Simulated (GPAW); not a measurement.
# HfN (Fm-3m) in GPAW: notebook

The runs below take HfN through single point, equation of state, with PBEsol, r2SCAN.

All numbers are computed with GPAW 26.7.0; they aren't measurements. Logs are shortened: lines on timing, memory, paths and dates and some standing lists are left out, and cuts for length are marked. The log counts tension as positive stress, the text compression.

### Step 1. Starting point

The structure is cubic, space group Fm-3m (No. 225). The conventional cell has a = 4.512 Å, b = 4.512 Å, c = 4.512 Å, α = 90.00°, β = 90.00°, γ = 90.00°. Around Hf (site symmetry m-3m) lie 6 N at 2.26 Å. N (site symmetry m-3m) has 6 Hf at 2.26 Å as nearest neighbours.

### Step 2. Single point, PBEsol, 11.48 Å³/atom

The input, run.py:

```python
from ase import Atoms
from ase.dft.bandgap import bandgap
from ase.io import write
from ase.units import GPa
from gpaw import GPAW, PW, setup_paths

setup_paths.insert(0, '.')

atoms = Atoms(['Hf', 'N'],
              cell=[[-0.04512, 2.256, 2.256],
                    [2.256, -0.04512, 2.256],
                    [2.21088, 2.21088, 0.0]],
              scaled_positions=[[0.0, 0.0, 0.0],
                                [0.5, 0.5, 0.5]],
              pbc=True)

calc = GPAW(mode=PW(800),
            xc='PBEsol',
            kpts={'size': (10, 10, 10), 'gamma': True},
            occupations={'name': 'fermi-dirac', 'width': 0.05},
            nbands=19,
            convergence={'density': 1e-05, 'energy': 1e-05},
            maxiter=150,
            txt='gpaw.txt')
atoms.calc = calc
energy = atoms.get_potential_energy()
forces = atoms.get_forces()
stress = atoms.get_stress()
calc.write('gs.gpw')
write('result.traj', atoms)
print(f'Energy: {energy:.6f} eV')
print('Forces (eV/A):')
print(forces.round(4))
print('Stress (GPa):', (stress / GPa).round(3))
print('Fermi level:', round(calc.get_fermi_level(), 4), 'eV')
print(f'Gap: {bandgap(calc)[0]:.4f} eV, direct: {bandgap(calc, direct=True)[0]:.4f} eV')
```

Potentials or basis: PAW data sets generated in the run's folder for this functional, pw.

On the command line:

```console
gpaw-setup -f PBEsol Hf N
OMP_NUM_THREADS=1 python run.py
```

gpaw.txt:

```text
__  _  _
 | _ |_)|_||  |
 |__||  | ||/\| - 26.7.0

Input parameters:
  mode=PW(ecut=800.0),
  convergence={'density': 1e-05, 'energy': 1e-05},
  kpts=MonkhorstPack(size=(10, 10, 10), gamma=True),
  maxiter=150,
  nbands=19,
  occupations=Occupations(name='fermi-dirac', width=0.05),
  xc=XC(name='PBEsol')

Diagonalizing LCAO Hamiltonian
Converting LCAO to pw mode

              N

       Hf

Atoms  # Å, Bohr magnetons
|   | symbol |        x |        y |        z |    initial magnetic moments |
|---|--------|----------|----------|----------|-----------------------------|
| 0 |     Hf | 0.000000 | 0.000000 | 0.000000 | ( 0.0000,  0.0000,  0.0000) |
| 1 |      N | 2.210880 | 2.210880 | 2.256000 | ( 0.0000,  0.0000,  0.0000) |

Unit cell  # Å
| periodic |         x |         y |        z |  lengths |    angles |
|----------|-----------|-----------|----------|----------|-----------|
|      yes | -0.045120 |  2.256000 | 2.256000 | 3.190785 | 60.662639 |
|      yes |  2.256000 | -0.045120 | 2.256000 | 3.190785 | 60.662639 |
|      yes |  2.210880 |  2.210880 | 0.000000 | 3.126656 | 61.320866 |

Number of symmetries: 8
Symmetry operations  # r_c * U_cc + t_c -> r_c
|   | kind |            matrix            |
|---|------|------------------------------|
| 0 |  E   |  1, 0, 0,  0, 1, 0,  0, 0, 1 |
| 1 |  σ   |  1, 0,-1,  0, 1,-1,  0, 0,-1 |
| 2 |  σ   |  0, 1, 0,  1, 0, 0,  0, 0, 1 |
| 3 |  C2  |  0, 1,-1,  1, 0,-1,  0, 0,-1 |
| 4 |  σ   |  0,-1, 1, -1, 0, 1,  0, 0, 1 |
| 5 |  C2  |  0,-1, 0, -1, 0, 0,  0, 0,-1 |
| 6 |  C2  | -1, 0, 1,  0,-1, 1,  0, 0, 1 |
| 7 |  i   | -1, 0, 0,  0,-1, 0,  0, 0,-1 |

BZ-sampling:
  Number of BZ points: 1000
  Number of IBZ points: 171

  Monkhorst-Pack size: [10, 10, 10]
  Monkhorst-Pack shift: [0.05, 0.05, 0.05]

K-points  # in reciprocal-cell coordinates
|     |                                coordinates |     weight |
|-----|--------------------------------------------|------------|
|   0 | (  0.00000000,   0.00000000,   0.00000000) | 0.00100000 |
|   1 | (  0.10000000,  -0.10000000,   0.00000000) | 0.00200000 |
|   2 | (  0.10000000,   0.00000000,   0.00000000) | 0.00400000 |
|   3 | (  0.10000000,   0.00000000,   0.10000000) | 0.00400000 |
|   4 | (  0.10000000,   0.10000000,   0.00000000) | 0.00200000 |
|   5 | (  0.10000000,   0.10000000,   0.10000000) | 0.00400000 |
|   6 | (  0.10000000,   0.10000000,   0.20000000) | 0.00200000 |
|   7 | (  0.20000000,  -0.20000000,   0.00000000) | 0.00200000 |
|   8 | (  0.20000000,  -0.10000000,   0.00000000) | 0.00400000 |
|   9 | (  0.20000000,  -0.10000000,   0.10000000) | 0.00400000 |
| ... |                                            |            |
| 170 | (  0.50000000,   0.50000000,   0.50000000) | 0.00200000 |

Plane wave coefficients: 1207
Cutoff: 800.0 eV

Spin-components: 1 (collinear spins)
Bands:           19
Projectors:      11
Spin-degeneracy: 2
Datatype:        complex128

Parallelization:
  kpt:    1
  domain: 1
  band:   1

Density:
  Valence electrons: 17.0
  Components: 1
  Grid points: [21 21 21]
  Charge: 0.0  # |e|

Potential:
  Grid points: [21 21 21]

species:
  Hf:
    name:    Hafnium
    Z:       72.0
    valence: 12
    core:    60
    charge:  0.0  # [|e|]
    compensation charges:
      type: gauss
      rc: 0.41  # [Å]
      lmax: 2
    cutoffs:
      filter: 2.36  # [Å]
      core: 4.02  # [Å]
    projectors
    | kind |    occ | energy [eV] | rcut [Å] |
    |------|--------|-------------|----------|
    |   5s |  2.000 |     -66.855 |    1.397 |
    |   6s |  2.000 |      -5.120 |    1.397 |
    |   5p |  6.000 |     -35.615 |    1.307 |
    |   6p |  0.000 |      -1.375 |    1.307 |
    |   5d |  2.000 |      -2.724 |    1.334 |
    |    d |        |      24.487 |    1.334 |

    Using partial waves for Hf as LCAO basis

  N:
    name:    Nitrogen
    Z:       7.0
    valence: 5
    core:    2
    charge:  0.0  # [|e|]
    compensation charges:
      type: gauss
      rc: 0.18  # [Å]
      lmax: 2
    cutoffs:
      filter: 1.11  # [Å]
      core: 0.96  # [Å]
    projectors
    | kind |    occ | energy [eV] | rcut [Å] |
    |------|--------|-------------|----------|
    |   2s |  2.000 |     -18.455 |    0.603 |
    |   2p |  3.000 |      -7.035 |    0.529 |
    |    s |        |       8.756 |    0.603 |
    |    p |        |      20.177 |    0.529 |
    |    d |        |       0.000 |    0.577 |

    Using partial waves for N as LCAO basis

Reference energy: -411238.345407  # eV

eigensolver:
  PPCG
  Converge bands: occupied
  niter=2

density mixing:
  MSR1-Mixer
  Pratt-step length: 0.05
  Maximum mixing coefficient: 0.75
  Old densities: 10
  SVD Regularization: 0.005
  Good broyden scale: 1.0
  Trust region scale: 1.0
  Backstep threshold: 4.0
  History deletion threshold: 6.0
  Fourier metric: weight=20.0, sigma=0.015

occupation numbers:
  Fermi-Dirac:
    width: 0.0500  # eV

poisson solver:
  ecut: 6400.0  # eV

xc functional:
  name: PBEsol with 2 nearest neighbor stencil

convergence criteria:
- Maximum integral of absolute [dens]ity change: 1e-05 electrons / valence electron
- Maximum [total energy] change in last 3 cyles: 1e-05 eV / valence electron
- Maximum integral of absolute [eigenst]ate change: 4e-08 eV^2 / valence electron
maximum number of iterations: 150

SCF iterations
|iter     | |      energy | eigst |  dens |
|---------|-|-------------|-------|-------|
|iter:   1| |  -22.178943 | +0.04 |       |
|iter:   2| |  -21.669677 | -2.43 | -0.92 |
|iter:   3| |  -20.490198 | -1.54 | -0.98 |
|iter:   4| |  -20.494193 | -3.09 | -1.63 |
|iter:   5| |  -20.500678 | -3.33 | -1.85 |
|iter:   6| |  -20.500566 | -5.23 | -2.94 |
|iter:   7| |  -20.500574c| -6.61 | -3.56 |
|iter:   8| |  -20.500574c| -7.67c| -4.12 |
|iter:   9| |  -20.500574c| -8.74c| -5.17c|

Converged in 9 steps
Energy contributions relative to reference atoms: (reference = -411238.345407)

Energy contributions:
  Kinetic:          20.431993
  Coulomb:         -20.625086
  Zero:             -0.270260
  External:          0.000000
  Xc:              -20.034248
  Entropy:          -0.005947
  Spinorbit:         0.000000
  ----------------------------
  Free energy:     -20.503548
  Extrapolated:    -20.500574

dipole moment: (-16.017207, -16.017207, -16.344089)  # |e|*Ang

Fermi level: 13.815
Eigenvalues  # (at kpt = [0.000, 0.000, 0.000])
| band index |      eig [eV] | occ [0-2] |
|------------|---------------|-----------|
|          0 |       -48.713 |     2.000 |
|        ... |               |           |
|          3 |       -17.283 |     2.000 |
|          4 |        -3.653 |     2.000 |
|          5 |        10.717 |     2.000 |
|          6 |        10.809 |     2.000 |
|          7 |        10.932 |     2.000 |
|          8 |        13.095 |     2.000 |
[... 8 lines left out ...]
|         17 |        38.552 |     0.000 |
|         18 |        39.430 |     0.000 |

No gap
No difference between direct/indirect transitions

Forces  # eV/Ang
|       x |       y |       z |
|---------|---------|---------|
| 0.00000 | 0.00000 | 0.00000 |  # Hf   0
| 0.00000 | 0.00000 | 0.00000 |  # N    1

Stress tensor  # eV/Ang^3
|         x |         y |        z |
|-----------|-----------|----------|
|  0.009079 | -0.029210 | 0.000000 |
| -0.029210 |  0.009079 | 0.000000 |
|  0.000000 |  0.000000 | 0.009551 |

# Writing to gs.gpw (mode='')
```

stdout:

```text
Energy: -20.500574 eV
Forces (eV/A):
[[0. 0. 0.]
 [0. 0. 0.]]
Stress (GPa): [ 1.455  1.455  1.53   0.     0.    -4.68 ]
Fermi level: 13.8154 eV
Gap: 0.0000 eV, direct: 0.0000 eV
```

Wall time 2.7 min (1 thread of AMD EPYC, shared host); peak memory 0.23 GiB.

What came out:

```yaml
Free_energy: -20.5035 eV
Pressure: -1.5 GPa
Band_gap_on_the_k_mesh: none (metal or under the smearing width)
```

Caveat: the density grid can change from cell to cell, which puts small steps into energies and stress.

### Step 3. Single point, PBEsol, 11.48 Å³/atom

Changes to run.py since step 2:

```diff
@@ -9,5 +9,5 @@
 atoms = Atoms(['Hf', 'N'],
-              cell=[[-0.04512, 2.256, 2.256],
-                    [2.256, -0.04512, 2.256],
-                    [2.21088, 2.21088, 0.0]],
+              cell=[[-0.02256, 2.256, 2.256],
+                    [2.256, -0.02256, 2.256],
+                    [2.23344, 2.23344, 0.0]],
               scaled_positions=[[0.0, 0.0, 0.0],
```

Potentials or basis: PAW data sets generated in the run's folder for this functional, pw.

On the command line:

```console
gpaw-setup -f PBEsol Hf N
OMP_NUM_THREADS=1 python run.py
```

It took 2.9 min on 1 thread of AMD EPYC, shared host; peak memory 0.23 GiB.

It converged, with:

```yaml
Free_energy: -20.5133 eV
Pressure: -1.6 GPa
Band_gap_on_the_k_mesh: none (metal or under the smearing width)
```

Caveat: the density grid can change from cell to cell, which puts small steps into energies and stress.

### Step 4. Equation of state, r2SCAN

The input, run.py:

```python
from ase import Atoms
from ase.eos import EquationOfState
from ase.io import Trajectory
from ase.units import GPa
from gpaw import GPAW, PW

atoms = Atoms(['Hf', 'N'],
              cell=[[0.0, 2.256, 2.256],
                    [2.256, 0.0, 2.256],
                    [2.256, 2.256, 0.0]],
              scaled_positions=[[0.0, 0.0, 0.0],
                                [0.5, 0.5, 0.5]],
              pbc=True)

traj = Trajectory('eos.traj', 'w')
volumes, energies = [], []
for x in [0.94, 0.96, 0.98, 1.0, 1.02, 1.04, 1.06]:
    a = atoms.copy()
    a.set_cell(atoms.cell * x**(1 / 3), scale_atoms=True)
    calc = GPAW(mode=PW(800),
                xc='MGGA_X_R2SCAN+MGGA_C_R2SCAN',
                kpts={'size': (10, 10, 10), 'gamma': True},
                occupations={'name': 'fermi-dirac', 'width': 0.05},
                nbands=19,
                convergence={'density': 1e-05, 'energy': 1e-05},
                maxiter=150,
                txt=f'eos-{x:.2f}.txt')
    a.calc = calc
    energies.append(a.get_potential_energy(force_consistent=True))
    volumes.append(a.get_volume())
    p = -a.get_stress()[:3].mean() / GPa
    calc.write(f'eos-{x:.2f}.gpw')
    traj.write(a)
    print(f'{x:.2f} {volumes[-1]:10.4f} A^3 {energies[-1]:14.6f} eV {p:9.3f} GPa', flush=True)

v0, e0, B = EquationOfState(volumes, energies, eos='birchmurnaghan').fit()
print(f'V0 = {v0:.4f} A^3, E0 = {e0:.6f} eV, B0 = {B / GPa:.2f} GPa')
```

Potentials or basis: GPAW PAW data sets (gpaw-data 1.2.1), pw.

On the command line:

```console
OMP_NUM_THREADS=1 python run.py
```

It took 11 min on 1 thread of AMD EPYC 7R43 (Zen 3), shared host; peak memory 0.87 GiB.

The run converged. Its results:

```yaml
Equilibrium_volume: "11.63 Å³/atom (rough: see the caveat)"
Bulk_modulus: 288 GPa (rough)
```

Energy against volume, from the lowest point:
| volume (Å³/atom) | energy (meV/atom) |
| --- | --- |
| 10.793 | 61.01 |
| 11.023 | 30.76 |
| 11.252 | 11.22 |
| 11.482 | 1.26 |
| 11.712 | 0.00 |
| 11.941 | 6.79 |
| 12.171 | 20.41 |

Caveat: the PAW data sets were made with another functional, which shifts forces and pressure a little. Spin-orbit coupling is left out, which matters for the levels of Hf.

### Step 5. The reference run

An earlier run on the cell as given: functional PBEsol; potentials or basis PAW data sets generated in the run's folder for this functional; cutoff 800 eV; basis pw; k mesh 10 × 10 × 10; occupations fermi-dirac, width 0.05 eV; no spin polarisation.

* Pressure: -1.6 GPa
* Band gap on the k mesh: none (metal or under the smearing width)
